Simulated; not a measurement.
Run on TiPd: DFT, PBE, all-electron LAPW, scalar-relativistic.

The cell is entry 1523469 of the Crystallography Open Database, unrelaxed.

Command: `dft run input.yaml --threads 1 --pin off --max-ram 2048MiB --backend cpu --events-out ev --progress --plain --runs-dir out` It took 11 s on 1 thread of Arm Neoverse V1, with other jobs on the host, peak memory 0.34 GiB.

```yaml
crystal:
  lattice:
    - [3.18, 0.0, 0.0]
    - [0.0, 3.18, 0.0]
    - [0.0, 0.0, 3.18]
  atoms:
    - { symbol: Ti, position: [0.5, 0.5, 0.5] }
    - { symbol: Pd, position: [0.0, 0.0, 0.0] }
kpoints:
  mp_grid: { grid: [9, 9, 9] }
scf:
  occupations: { method: fermi_dirac, width: 0.05 }
hamiltonian:
  xc: pbe
  pseudopotentials: { kind: all_electron, lapw: { basis_error: 0.001 } }
output:
  forces: true
  stress: true
  eigenvalues: true
  populations: true
```

Output:

```
Ti: projections on atomic orbitals take those of the free atom 1s2 2s2 2p6 3s2 3p6 3d2 4s2, of charge +0.00 (hamiltonian.pseudopotentials.projection_atoms)
Pd: projections on atomic orbitals take those of the free atom 1s2 2s2 2p6 3s2 3p6 3d10 4s2 4p6 4d10, of charge +0.00 (hamiltonian.pseudopotentials.projection_atoms)
LAPW: plane waves up to 8.154 Å⁻¹, error target 1.0e-3 eV per atom; small_component_spin mean_spin; Ti in spheres of 1.346 Å, 12 of its electrons in bands, Dirac shells []; Pd in spheres of 1.408 Å, 28 of its electrons in bands, Dirac shells [] (how accurate: hamiltonian.pseudopotentials.lapw.basis_error, Limitations)
Engine: dft
Pseudopotentials: kind: all_electron
Pseudopotential: Ti, LAPW, valence charge 12, lapw/all_electron/scalar/gaussian/Ti, Koelling and Harmon's equation, gaussian nucleus
Pseudopotential: Pd, LAPW, valence charge 28, lapw/all_electron/scalar/gaussian/Pd, Koelling and Harmon's equation, gaussian nucleus
Functional definition: PBE
  parameter kappa = 0.804
  parameter beta = 0.06672455060314922
  exchange = pbe_x(kappa = kappa, mu = beta*pi^2/3)
  correlation = pbe_c(beta = beta)
Crystal: 2 atoms, lattice volume = 32.157 Å³
Basis set: ecut = 253.33288164111218 eV, 305 PW (Γ), exchange–correlation at level 2
Bands: 24, of which v1, the nominal top of the filled ones, is band 20 counted from 1 (19 counted from 0)
Symmetry: 48 space group operations
Space group: Pm-3m (ITA 221), of the structure as read, at distance tolerance 3.2e-5 Å
k-points: 35 of 729
Non-local potential: Ti, projectors of the file, none
Non-local potential: Pd, projectors of the file, none
Initial density: superposition of atomic densities (chi_scale 0.1, normalization cell, long waves kept (reshape's long-wave potential 0.00 eV rms))
Initial wavefunctions: plane waves of lowest kinetic energy (no species holds an atomic orbital)
Functional: x = pbe(κ = 0.804, μ = 0.2195149727645171), c = pbe(β = 0.06672455060314922)
iter 1 solved again at ethr=4.67e-2 eV; its pass at ethr=1.00e-1 eV (dr2=1.87e1 eV) is discarded
SCF iter   1: F=—  HF=-160545.698872 eV  |F-HF|=—  |Δ(HF+E_count)|=         —  Δρ=1.79e-1  dr2=1.87e1  ethr=4.67e-2  ⟨swp⟩=2.0  Hψ=5466  notcnv=0
preconditioner: auto → Kerker (q_TF=auto, 2.829 Å⁻¹)  [metal: Δε(μ)=0.037 eV  Ē_g=3.758 eV  σ=0.050 eV  W_gap=0.18  n_scr=18 (ndim 8)  ℏωp=24.5 eV  f_vac=0.000  D(μ)=4.88/eV (n_scr^D=80)]
SCF iter   2: F=—  HF=-160563.262727 eV  |F-HF|=—  |Δ(HF+E_count)|=    1.76e1  Δρ=1.52e-1  dr2=1.34e1  ethr=4.67e-2  ⟨swp⟩=3.0  Hψ=2574  notcnv=0
SCF iter   3: F=—  HF=-160545.540305 eV  |F-HF|=—  |Δ(HF+E_count)|=    1.77e1  Δρ=9.46e-2  dr2=5.26e0  ethr=3.35e-2  ⟨swp⟩=2.1  Hψ=2488  notcnv=0
iter 4 solved again at ethr=3.31e-4 eV; its pass at ethr=1.32e-2 eV (dr2=1.32e-1 eV) is discarded
SCF iter   4: F=—  HF=-160541.133702 eV  |F-HF|=—  |Δ(HF+E_count)|=    4.41e0  Δρ=1.49e-2  dr2=1.32e-1  ethr=3.31e-4  ⟨swp⟩=2.0  Hψ=4358  notcnv=0
SCF iter   5: F=—  HF=-160540.965055 eV  |F-HF|=—  |Δ(HF+E_count)|=   1.69e-1  Δρ=8.53e-3  dr2=3.62e-2  ethr=3.31e-4  ⟨swp⟩=2.3  Hψ=2643  notcnv=0
SCF iter   6: F=—  HF=-160540.955806 eV  |F-HF|=—  |Δ(HF+E_count)|=   9.25e-3  Δρ=3.31e-3  dr2=6.33e-3  ethr=9.06e-5  ⟨swp⟩=2.0  Hψ=2530  notcnv=0
SCF iter   7: F=—  HF=-160540.955612 eV  |F-HF|=—  |Δ(HF+E_count)|=   1.94e-4  Δρ=2.71e-3  dr2=4.49e-3  ethr=1.58e-5  ⟨swp⟩=2.0  Hψ=2558  notcnv=0
SCF iter   8: F=—  HF=-160540.954410 eV  |F-HF|=—  |Δ(HF+E_count)|=   1.20e-3  Δρ=6.46e-4  dr2=2.73e-4  ethr=1.12e-5  ⟨swp⟩=2.0  Hψ=2535  notcnv=0
SCF iter   9: F=—  HF=-160540.954429 eV  |F-HF|=—  |Δ(HF+E_count)|=   1.98e-5  Δρ=6.59e-4  dr2=2.78e-4  ethr=6.82e-7  ⟨swp⟩=2.0  Hψ=2558  notcnv=0
SCF iter  10: F=—  HF=-160540.954340 eV  |F-HF|=—  |Δ(HF+E_count)|=   8.90e-5  Δρ=1.18e-4  dr2=8.44e-6  ethr=6.82e-7  ⟨swp⟩=2.0  Hψ=2558  notcnv=0
SCF iter  11: F=—  HF=-160540.954338 eV  |F-HF|=—  |Δ(HF+E_count)|=   2.26e-6  Δρ=2.31e-5  dr2=3.01e-7  ethr=2.11e-8  ⟨swp⟩=2.0  Hψ=2558  notcnv=0
SCF iter  12: F=-160540.954338 eV  HF=-160540.954338 eV  |F-HF|=7.83e-8  |Δ(HF+E_count)|=   6.10e-8  Δρ=6.50e-6  dr2=2.57e-8  ethr=7.51e-10  ⟨swp⟩=2.0  Hψ=2559  notcnv=0
SCF 1 converged in 12 iterations: F = -160540.954338 eV  dr2 = 2.57e-8
SCF converged after 12 iterations
Free energy (F): -160540.954338 eV
Harris-Foulkes:  -160540.954338 eV  (|F-HF|=7.83e-8)
Internal energy: -160540.920973 eV  (E = F + TS)
E sigma→0 (E₀):  -160540.937656 eV
Entropy (-TS):   -0.033365 eV (-16.682 meV/atom)
Fermi energy:    17.992117 eV
--- Per-component energies (eV) ---
  E_band       = -3374.321322
  E_kinetic    = 166754.875988
  E_xc         = -5070.245710
  E_electrostatic = -322225.551252  (all electrons and nuclei)
  E_smearing   = -0.033365  (= −TS)
  E_closure    = 0.000000  (closes the sum)
  E_atoms      = -160529.583135  (free atoms, spherical and without spin; not in F)
  Σ components = -160540.954338   (vs F -160540.954338, Δ=0.00e0)
  Basis errors (estimates in eV, not in F): energy 2.1e-4 per atom: plane waves 1.7e-4 (8.7e-5 summed), levels above the bands 3.9e-23, relativity 3.8e-8, radial functions 4.5e-5, core shells 2.0e-7; eigenvalues (radial functions only) 1.9e-6; not estimated: angular momenta, meshes, grids; target (lapw.basis_error) 1.0e-3; muffin-tin radii Ti 1.346 Å, Pd 1.408 Å
--- Forces (eV/Å), atoms counted from 1 ---
  atom   1  Ti    -0.00000000     0.00000000    -0.00000000
  atom   2  Pd    -0.00000000     0.00000000    -0.00000000
  max |Σ_I F_I| component: 1.26e-29 eV/Å
--- Stress (GPa, compression-positive) ---
       -0.640212      -0.000000       0.000000
       -0.000000      -0.640212       0.000000
        0.000000       0.000000      -0.640212
  P = ⅓ Tr σ = -0.6402 GPa (-6.402 kbar)
--- Band table (eV; the first three rows and the last of 35) ---
  k-point 0: bands = ["-307.4633", "-307.4633", "-307.4633", "-307.4531", "-307.4531", "-67.1557", "-39.5597", "-32.8531", "-32.8531", "-32.8531", "-15.7214", "-15.7214", "-15.7214", "10.6583", "12.8545", "12.8545", "14.9405", "14.9405", "14.9405", "18.3984", "18.3984", "20.0591", "20.0591", "20.0591"]
  k-point 1: bands = ["-307.4633", "-307.4633", "-307.4633", "-307.4531", "-307.4531", "-67.1554", "-39.5584", "-32.8576", "-32.8526", "-32.8526", "-15.7403", "-15.7205", "-15.7205", "10.8798", "12.9359", "12.9813", "14.9026", "14.9026", "14.9810", "18.2689", "18.4431", "19.7777", "19.7777", "19.9939"]
  k-point 2: bands = ["-307.4633", "-307.4633", "-307.4633", "-307.4531", "-307.4531", "-67.1548", "-39.5551", "-32.8691", "-32.8514", "-32.8514", "-15.7880", "-15.7182", "-15.7182", "11.5038", "13.1607", "13.3255", "14.8093", "14.8093", "15.0882", "17.9223", "18.4985", "19.1936", "19.1936", "19.8245"]
  k-point 34: bands = ["-307.4633", "-307.4633", "-307.4633", "-307.4531", "-307.4531", "-67.1490", "-39.5207", "-32.8870", "-32.8869", "-32.8869", "-15.8438", "-15.8438", "-15.8431", "13.5419", "13.6210", "13.6210", "15.6619", "15.6619", "16.1725", "16.7189", "16.7189", "20.1675", "20.1675", "24.2345"]
--- Löwdin populations: 2 sites ---
  site symbol       q [e]
     0     Ti     22.2026
     1     Pd     45.2345
  spilling = 0.008277 (of n_electrons = 68.000000)
```

populations.tsv:

```
# site	symbol	l	j	q
# orbitals = lowdin
# n_electrons = 68.000000
# spilling = 0.008277
# projection_atom_Ti: 1s2 2s2 2p6 3s2 3p6 3d2 4s2
# projection_atom_Pd: 1s2 2s2 2p6 3s2 3p6 3d10 4s2 4p6 4d10
0	Ti	0_1S	-	1.999991
0	Ti	0_2S	-	1.999467
0	Ti	0_3S	-	1.985343
0	Ti	0_4S	-	1.245057
0	Ti	1_2P	-	5.999995
0	Ti	1_3P	-	5.997599
0	Ti	2_3D	-	2.975182
1	Pd	0_1S	-	2.000000
1	Pd	0_2S	-	1.999988
1	Pd	0_3S	-	1.999815
1	Pd	0_4S	-	1.996865
1	Pd	1_2P	-	6.000000
1	Pd	1_3P	-	5.999963
1	Pd	1_4P	-	5.994291
1	Pd	2_3D	-	9.999994
1	Pd	2_4D	-	9.243593
```

Next run (one bond, the shortest of the undistorted cell, set to 2.423 Å), as changes to the input before:

```diff
   atoms:
-    - { symbol: Ti, position: [0.5, 0.5, 0.5] }
-    - { symbol: Pd, position: [0.0, 0.0, 0.0] }
+    - { symbol: Ti, position: [0.47, 0.47, 0.47] }
+    - { symbol: Pd, position: [0.03, 0.03, 0.03] }
 kpoints:
```

Results part of the output:

```
SCF 1 converged in 12 iterations: F = -160540.766738 eV  dr2 = 4.28e-8
SCF converged after 12 iterations
Free energy (F): -160540.766738 eV
Harris-Foulkes:  -160540.766738 eV  (|F-HF|=7.46e-8)
Internal energy: -160540.735841 eV  (E = F + TS)
E sigma→0 (E₀):  -160540.751290 eV
Entropy (-TS):   -0.030897 eV (-15.448 meV/atom)
Fermi energy:    17.990631 eV
--- Per-component energies (eV) ---
  E_band       = -5903.169546
  E_kinetic    = 166757.570763
  E_xc         = -5070.782173
  E_electrostatic = -322227.524432  (all electrons and nuclei)
  E_smearing   = -0.030897  (= −TS)
  E_closure    = 0.000000  (closes the sum)
  E_atoms      = -160529.583135  (free atoms, spherical and without spin; not in F)
  Σ components = -160540.766738   (vs F -160540.766738, Δ=0.00e0)
  Basis errors (estimates in eV, not in F): energy 3.4e-4 per atom: plane waves 3.2e-4 (1.7e-4 summed), levels above the bands 3.4e-60, relativity 5.1e-8, radial functions 2.5e-5, core shells 9.1e-7; eigenvalues (radial functions only) 7.1e-7; not estimated: angular momenta, meshes, grids; target (lapw.basis_error) 1.0e-3; muffin-tin radii Ti 1.169 Å, Pd 1.255 Å
--- Forces (eV/Å), atoms counted from 1 ---
  atom   1  Ti     0.73490699     0.73490699     0.73490699
  atom   2  Pd    -0.73488896    -0.73488896    -0.73488896
  max |Σ_I F_I| component: 1.80e-5 eV/Å
--- Stress (GPa, compression-positive) ---
        4.115476       1.661178       1.661178
        1.661178       4.115476       1.661178
        1.661178       1.661178       4.115476
  P = ⅓ Tr σ = 4.1155 GPa (41.155 kbar)
--- Band table (eV; the first three rows and the last of 85) ---
  k-point 0: bands = ["-421.0619", "-421.0549", "-421.0549", "-307.5811", "-307.5734", "-307.5734", "-307.5496", "-307.5496", "-67.2765", "-39.4482", "-33.0284", "-32.9537", "-32.9537", "-15.6463", "-15.6108", "-15.6108", "10.7013", "12.7561", "12.7561", "14.6020", "14.9311", "14.9311", "18.2801", "18.2801", "19.9435", "19.9435", "20.2983", "26.2578"]
  k-point 1: bands = ["-421.0619", "-421.0549", "-421.0549", "-307.5811", "-307.5734", "-307.5734", "-307.5496", "-307.5496", "-67.2762", "-39.4470", "-33.0296", "-32.9565", "-32.9533", "-15.6549", "-15.6204", "-15.6096", "10.9228", "12.8142", "12.8849", "14.5853", "14.8726", "14.9334", "18.1517", "18.3214", "19.8123", "19.8143", "20.1452", "25.2260"]
  k-point 2: bands = ["-421.0619", "-421.0549", "-421.0549", "-307.5811", "-307.5734", "-307.5734", "-307.5496", "-307.5496", "-67.2756", "-39.4438", "-33.0334", "-32.9630", "-32.9521", "-15.6942", "-15.6270", "-15.6067", "11.5445", "12.9728", "13.2384", "14.5328", "14.7160", "14.9521", "17.8813", "18.3624", "19.3685", "19.4678", "19.9866", "23.2870"]
  k-point 84: bands = ["-421.0619", "-421.0549", "-421.0549", "-307.5811", "-307.5734", "-307.5734", "-307.5496", "-307.5496", "-67.2698", "-39.4083", "-33.0646", "-32.9883", "-32.9883", "-15.7698", "-15.7331", "-15.7326", "13.4751", "13.5437", "13.5859", "15.5449", "15.6079", "16.2415", "16.7133", "16.7455", "20.1946", "20.2375", "23.8889", "24.2884"]
--- Löwdin populations: 2 sites ---
  site symbol       q [e]
     0     Ti     22.2329
     1     Pd     45.2017
  spilling = 0.008316 (of n_electrons = 68.000000)
```

Next run (one bond, the shortest of the undistorted cell, set to 1.928 Å), as changes to the input before:

```diff
   atoms:
-    - { symbol: Ti, position: [0.47, 0.47, 0.47] }
-    - { symbol: Pd, position: [0.03, 0.03, 0.03] }
+    - { symbol: Ti, position: [0.425, 0.425, 0.425] }
+    - { symbol: Pd, position: [0.075, 0.075, 0.075] }
 kpoints:
```

Results part of the output:

```
SCF 1 converged in 11 iterations: F = -160538.779348 eV  dr2 = 2.91e-8
SCF converged after 11 iterations
Free energy (F): -160538.779348 eV
Harris-Foulkes:  -160538.779348 eV  (|F-HF|=1.79e-8)
Internal energy: -160538.756871 eV  (E = F + TS)
E sigma→0 (E₀):  -160538.768110 eV
Entropy (-TS):   -0.022477 eV (-11.239 meV/atom)
Fermi energy:    18.110187 eV
--- Per-component energies (eV) ---
  E_band       = -11176.379860
  E_kinetic    = 166775.581168
  E_xc         = -5074.116926
  E_electrostatic = -322240.221114  (all electrons and nuclei)
  E_smearing   = -0.022477  (= −TS)
  E_closure    = 0.000000  (closes the sum)
  E_atoms      = -160529.583135  (free atoms, spherical and without spin; not in F)
  Σ components = -160538.779348   (vs F -160538.779348, Δ=0.00e0)
  Basis errors (estimates in eV, not in F): energy 4.8e-4 per atom: plane waves 4.1e-4 (2.5e-4 summed), levels above the bands 1.3e-59, relativity 1.0e-7, radial functions 7.1e-5, core shells 6.3e-10; eigenvalues (radial functions only) 9.2e-7; not estimated: angular momenta, meshes, grids; target (lapw.basis_error) 1.0e-3; muffin-tin radii Ti 0.923 Å, Pd 1.005 Å
--- Forces (eV/Å), atoms counted from 1 ---
  atom   1  Ti     5.37612373     5.37612373     5.37612373
  atom   2  Pd    -5.37610054    -5.37610054    -5.37610054
  max |Σ_I F_I| component: 2.32e-5 eV/Å
--- Stress (GPa, compression-positive) ---
       37.378228      23.177170      23.177170
       23.177170      37.378228      23.177170
       23.177170      23.177170      37.378228
  P = ⅓ Tr σ = 37.3782 GPa (373.782 kbar)
--- Band table (eV; the first three rows and the last of 85) ---
  k-point 0: bands = ["-618.6463", "-513.1489", "-498.7595", "-498.5840", "-498.5840", "-420.4314", "-420.4314", "-420.4184", "-308.3417", "-308.3173", "-308.3173", "-308.1887", "-308.1887", "-68.1517", "-39.3162", "-34.1940", "-33.6973", "-33.6973", "-15.5718", "-15.3347", "-15.3347", "10.8200", "11.8348", "11.8348", "13.1837", "14.1497", "14.1497", "18.0664", "18.0664", "20.0110", "20.0110", "21.6516", "27.9950", "27.9950"]
  k-point 1: bands = ["-618.6463", "-513.1489", "-498.7595", "-498.5840", "-498.5840", "-420.4314", "-420.4314", "-420.4184", "-308.3417", "-308.3173", "-308.3173", "-308.1887", "-308.1887", "-68.1514", "-39.3157", "-34.1948", "-33.7003", "-33.6968", "-15.5776", "-15.3456", "-15.3327", "11.0276", "11.8213", "11.9650", "13.1958", "14.0193", "14.1633", "18.0450", "18.1270", "19.9852", "20.0906", "21.4951", "26.4634", "28.0723"]
  k-point 2: bands = ["-618.6463", "-513.1489", "-498.7595", "-498.5840", "-498.5840", "-420.4314", "-420.4314", "-420.4184", "-308.3417", "-308.3173", "-308.3173", "-308.1887", "-308.1887", "-68.1506", "-39.3145", "-34.1967", "-33.7083", "-33.6958", "-15.5952", "-15.3700", "-15.3276", "11.5682", "11.7852", "12.3463", "13.2610", "13.7215", "14.1958", "17.9161", "18.2764", "19.8520", "20.2427", "21.2225", "24.2300", "28.3475"]
  k-point 84: bands = ["-618.6463", "-513.1489", "-498.7595", "-498.5840", "-498.5840", "-420.4314", "-420.4314", "-420.4184", "-308.3417", "-308.3173", "-308.3173", "-308.1887", "-308.1887", "-68.1441", "-39.2837", "-34.2348", "-33.7371", "-33.7367", "-15.6706", "-15.4436", "-15.4436", "12.8818", "12.9190", "13.1932", "14.3961", "14.4081", "16.6165", "16.8922", "17.0403", "20.3730", "20.4857", "22.3651", "23.8049", "24.7422"]
--- Löwdin populations: 2 sites ---
  site symbol       q [e]
     0     Ti     22.3791
     1     Pd     44.9664
  spilling = 0.009626 (of n_electrons = 68.000000)
```

Next run (one bond, the shortest of the undistorted cell, set to 1.763 Å), as changes to the input before:

```diff
   atoms:
-    - { symbol: Ti, position: [0.425, 0.425, 0.425] }
-    - { symbol: Pd, position: [0.075, 0.075, 0.075] }
+    - { symbol: Ti, position: [0.41, 0.41, 0.41] }
+    - { symbol: Pd, position: [0.09, 0.09, 0.09] }
 kpoints:
```

Results part of the output:

```
SCF 1 converged in 9 iterations: F = -160536.607659 eV  dr2 = 4.48e-9
SCF converged after 9 iterations
Free energy (F): -160536.607659 eV
Harris-Foulkes:  -160536.607659 eV  (|F-HF|=3.11e-9)
Internal energy: -160536.590195 eV  (E = F + TS)
E sigma→0 (E₀):  -160536.598927 eV
Entropy (-TS):   -0.017463 eV (-8.732 meV/atom)
Fermi energy:    18.260487 eV
--- Per-component energies (eV) ---
  E_band       = -11194.206530
  E_kinetic    = 166789.178131
  E_xc         = -5076.553617
  E_electrostatic = -322249.214710  (all electrons and nuclei)
  E_smearing   = -0.017463  (= −TS)
  E_closure    = 0.000000  (closes the sum)
  E_atoms      = -160529.583135  (free atoms, spherical and without spin; not in F)
  Σ components = -160536.607659   (vs F -160536.607659, Δ=0.00e0)
  Basis errors (estimates in eV, not in F): energy 5.0e-4 per atom: plane waves 4.6e-4 (2.8e-4 summed), levels above the bands 5.2e-56, relativity 2.5e-7, radial functions 4.5e-5, core shells 2.8e-9; eigenvalues (radial functions only) 1.1e-6; not estimated: angular momenta, meshes, grids; target (lapw.basis_error) 1.0e-3; muffin-tin radii Ti 0.844 Å, Pd 0.918 Å
--- Forces (eV/Å), atoms counted from 1 ---
  atom   1  Ti    10.36011418    10.36011418    10.36011418
  atom   2  Pd   -10.36009861   -10.36009861   -10.36009861
  max |Σ_I F_I| component: 1.56e-5 eV/Å
--- Stress (GPa, compression-positive) ---
       63.926356      43.931286      43.931286
       43.931286      63.926356      43.931286
       43.931286      43.931286      63.926356
  P = ⅓ Tr σ = 63.9264 GPa (639.264 kbar)
--- Band table (eV; the first three rows and the last of 85) ---
  k-point 0: bands = ["-619.1416", "-512.8008", "-499.2989", "-499.0567", "-499.0567", "-420.0856", "-420.0791", "-420.0791", "-308.8611", "-308.8243", "-308.8243", "-308.6487", "-308.6487", "-68.8366", "-39.7351", "-34.8125", "-34.2660", "-34.2660", "-15.5811", "-15.2685", "-15.2685", "10.5895", "11.0888", "11.0888", "12.8904", "13.4620", "13.4620", "18.1244", "18.1244", "20.3794", "20.3794", "22.5003", "28.7620", "28.7620"]
  k-point 1: bands = ["-619.1416", "-512.8008", "-499.2989", "-499.0567", "-499.0567", "-420.0856", "-420.0791", "-420.0791", "-308.8611", "-308.8243", "-308.8243", "-308.6487", "-308.6487", "-68.8362", "-39.7357", "-34.8126", "-34.2690", "-34.2655", "-15.5858", "-15.2775", "-15.2663", "10.7424", "11.0575", "11.2312", "12.9309", "13.3414", "13.5044", "18.0745", "18.2416", "20.3403", "20.4621", "22.3355", "26.9132", "28.7302"]
  k-point 2: bands = ["-619.1416", "-512.8008", "-499.2989", "-499.0567", "-499.0567", "-420.0856", "-420.0791", "-420.0791", "-308.8611", "-308.8243", "-308.8243", "-308.6487", "-308.6487", "-68.8353", "-39.7374", "-34.8124", "-34.2771", "-34.2644", "-15.5995", "-15.2987", "-15.2609", "10.9762", "11.0960", "11.6496", "13.0698", "13.0925", "13.6313", "17.8671", "18.5006", "20.1608", "20.6689", "22.0292", "24.6225", "28.7340"]
  k-point 84: bands = ["-619.1416", "-512.8008", "-499.2989", "-499.0567", "-499.0567", "-420.0856", "-420.0791", "-420.0791", "-308.8611", "-308.8243", "-308.8243", "-308.6487", "-308.6487", "-68.8282", "-39.7286", "-34.8325", "-34.3097", "-34.3089", "-15.6474", "-15.3577", "-15.3575", "12.3155", "12.3481", "12.6654", "13.4527", "13.4623", "16.8302", "17.0510", "17.3622", "20.6815", "20.7349", "22.5396", "23.5881", "24.5038"]
--- Löwdin populations: 2 sites ---
  site symbol       q [e]
     0     Ti     22.4694
     1     Pd     44.8049
  spilling = 0.010672 (of n_electrons = 68.000000)
```
